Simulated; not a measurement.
An input and the part of its output that reports the observables at the nuclei.

The cell is a computed structure from the Materials Project (it need not be an observed phase), taken as it stands.

```yaml
crystal:
  lattice:
    - [21.41951638, 0.0, 0.0]
    - [0.0, 3.80072832, 0.0]
    - [0.0, 0.0, 3.9668406]
  atoms:
    - { symbol: Nb, position: [0.93435315, 0.25, 0.54683546] }
    - { symbol: Nb, position: [0.56564685, 0.75, 0.04683546] }
    - { symbol: Nb, position: [0.06564685, 0.75, 0.45316454] }
    - { symbol: Nb, position: [0.43435315, 0.25, 0.95316454] }
    - { symbol: I, position: [0.67199568, 0.25, 0.99722134] }
    - { symbol: I, position: [0.32800432, 0.75, 0.00277866] }
    - { symbol: I, position: [0.17199568, 0.25, 0.50277866] }
    - { symbol: I, position: [0.82800432, 0.75, 0.49722134] }
    - { symbol: O, position: [0.42820253, 0.25, 0.49672904] }
    - { symbol: O, position: [0.57179747, 0.75, 0.50327096] }
    - { symbol: O, position: [0.92820253, 0.25, 0.00327096] }
    - { symbol: O, position: [0.46845561, 0.75, 0.00666902] }
    - { symbol: O, position: [0.53154439, 0.25, 0.99333098] }
    - { symbol: O, position: [0.03154439, 0.25, 0.50666902] }
    - { symbol: O, position: [0.07179747, 0.75, 0.99672904] }
    - { symbol: O, position: [0.96845561, 0.75, 0.49333098] }
kpoints:
  mp_grid: { grid: [1, 6, 5] }
scf:
  occupations: { method: fermi_dirac, width: 0.02 }
hamiltonian:
  xc: r2scan
  pseudopotentials: { kind: paw }
output:
  forces: true
  stress: true
  populations: true
  efg:
    quadrupole_moments_barn: { Nb: -0.32, I: -0.68822, O: -0.02558 }
    contact_densities: true
```

```sh
dft run input.yaml --threads 1 --pin off --max-ram 2560MiB --backend cpu --events-out ev --progress --plain --runs-dir out
```

Of the output, the block on the nuclei alone is shown; the set-up, the SCF iterations, energies, forces and stress are cut. One atom of each set with nearly equal values is shown.

```
--- PAW observables at the nuclei: V_zz in 10²¹ V/m², potentials from the cell's mean, atoms counted from 1 ---
  atom   1  Nb V_zz =   -12.901709   η = 0.9194   by run symmetry: allowed   C_q = +99.8278 MHz
            electrostatic potential = -6130.418554 V   contact ρ = 540536.177263 e/Å³
  atom   5  I  V_zz =   -39.204914   η = 0.1064   by run symmetry: allowed   C_q = +652.4123 MHz
            electrostatic potential = -8888.561665 V   contact ρ = 1602961.081924 e/Å³
  atom   9  O  V_zz =    +1.177515   η = 0.2008   by run symmetry: allowed   C_q = -0.7283 MHz
            electrostatic potential = -622.860553 V   contact ρ = 2153.885933 e/Å³
  atom  12  O  V_zz =    -4.416383   η = 0.3951   by run symmetry: allowed   C_q = +2.7316 MHz
            electrostatic potential = -622.575631 V   contact ρ = 2151.917788 e/Å³
```

Hardware: 1 thread of Arm Neoverse V1 (aarch64; 8 cores open to the job, memory cap 2.5 GiB, no GPU), a shared host with a load of 0.5 a core. Wall time 94 s, CPU time 94 s, peak memory 1.4 GiB.

At this cell the principal stresses reach 5 GPa in size with r2SCAN, which can matter for small gradients. The largest force is 0.7 eV/Å, so the atoms aren't at the calculated equilibrium and relaxing them would move these values. Without spin–orbit coupling the gradients at and beside I can be off by some per cent, at some sites by more. With these PAW files V_zz is typically within 2 to 3 % of all-electron values, but misses above 10 % occur on I.
